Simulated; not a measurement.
TlSn: moving Sn off its site

TlSn, P4/mmm, a = 3.615 Å, c = 4.375 Å (as given, not relaxed at this level: -1.7 GPa). The structure is a COD entry; whether it is the stable form wasn't checked. The program: PBEsol, PAW, 420 eV, Γ-centred 14×14×12 mesh on 2 atoms, Gaussian smearing 0.15 eV; no spin polarisation.

```
Tl Sn
1.0
     3.61473    0.00000    0.00000
     0.00000    3.61473    0.00000
     0.00000    0.00000    4.37500
Tl Sn
1 1
Direct
  0.00000 0.00000 0.00000
  0.50000 0.50000 0.50000
```

Atom 2 (Sn) moves by x along the unit vector (0.577, 0.577, 0.577), with its periodic images; all else is held. y is the free energy of the cell over the start, F the force along the path summed over the moved atoms. Symmetry makes y even in x.

```
  x (Å) y (meV) F (eV/Å)
-0.5000    218.9      1.08
-0.2500     45.1      0.39
 0.0000      0.0      0.00
 0.0625      2.6     -0.08
 0.1250     10.6     -0.17
 0.1875     24.5     -0.27
 0.3125     73.3     -0.52
 0.3750        ?         ?
 0.4375    158.4     -0.86
```

Question: Fit y = c2 x² + c4 x⁴ to the energies of the other rows, give the force constant, and predict energy and force of the missing row.

Answer: Least squares on the rows shown. y = 669.95 x² + 822.84 x⁴. The force constant is 2 c2 = 1.34 eV/Å² (for all images moving together, not for a lone atom). The force −dy/dx at the missing row is -0.68 eV/Å (computed -0.68). At x = 0.3750 the fit asked for gives 110.5 meV. The run gave 110.5 meV, the same to the digits shown.

Spin–orbit coupling is left out, which can shift energies with elements as heavy as these.

Time and hardware: 9 of the runs behind this (PBEsol single point; inputs of 2 atoms) needed 13 to 87 s of wall time each (median 58 s), on one thread of Arm Neoverse V1. Launch command: `dft run input.yaml --threads 1 --pin off --max-ram 2560MiB --backend cpu --events-out ev --progress --plain --runs-dir out`. The hosts were shared, so the times are rough. The program was a development build.
